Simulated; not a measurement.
## HfTe2 under changes of volume

One of the cells (32.358 Å³/atom); the others are scaled copies at fixed shape and fractional positions:

```xyz
3
Lattice="3.9924 0.0000 0.0000 -1.9962 3.4575 0.0000 0.0000 0.0000 7.0324" Properties=species:S:1:pos:R:3 pbc="T T T"
Hf    0.0000    0.0000    0.0000
Te    1.9962    1.1525    5.2933
Te    0.0000    2.3050    1.7391
```

The cell is a database's computed one.

```yaml
Program: an electronic-structure code
Functional: rPW86-PBE
Dispersion: rVV10
Potentials_or_basis: built-in PAW
Cutoff: "420 eV (not typed: the program's choice for these potentials)"
k_mesh: 8 × 8 × 4
Occupations: fermi-dirac, width 0.05 eV
Spin: no spin polarisation
```

```csv
volume (Å³/atom),energy over the lowest point (meV/atom),pressure (GPa),largest force (eV/Å)
30.416,47.67,6.0,1.248
31.063,26.77,4.3,0.992
31.711,12.24,2.9,0.754
32.358,3.50,1.5,0.533
33.005,0.00,0.3,0.326
33.652,1.24,-0.8,0.132
34.299,?,?,?
```

Problem. What does the run at 34.299 Å³/atom give?

Solution. Energy over the lowest point 6.73 meV/atom; pressure -1.8 GPa; largest force 0.050 eV/Å.

Worked out: A Birch-Murnaghan fit of order 3 (a polynomial in V^(-2/3)) to the other rows has its minimum at 33.15 Å³/atom with B0 = V·E''(V) = 59 GPa and B' = 4.0 at fixed shape and positions, which overstates the stiffness. It gives 6.78 meV/atom at 34.299 Å³/atom, against the run's 6.73, and -dE/dV = -1.9 GPa, against -1.8.

Energies are extrapolated to zero smearing.

Caveats: the PAW data sets come from PBE, with cores solved anew for the run's functional, which leaves a small shift of forces and pressure; forces of over 1 eV/Å show positions far from the minimum, so gaps and moduli don't describe the material at rest (some runs).

Time and hardware: 7 timed runs behind this (inputs of 3 atoms) took 3.8 to 5.7 s of wall time each (median 5 s), on 2 threads of Arm Neoverse V2. Launch command: `dft run input.yaml --threads 2 --pin off --max-ram 5120MiB --backend cpu --events-out ev --progress --plain --runs-dir out`. The hosts were shared, so the times are rough. The program was a development build.
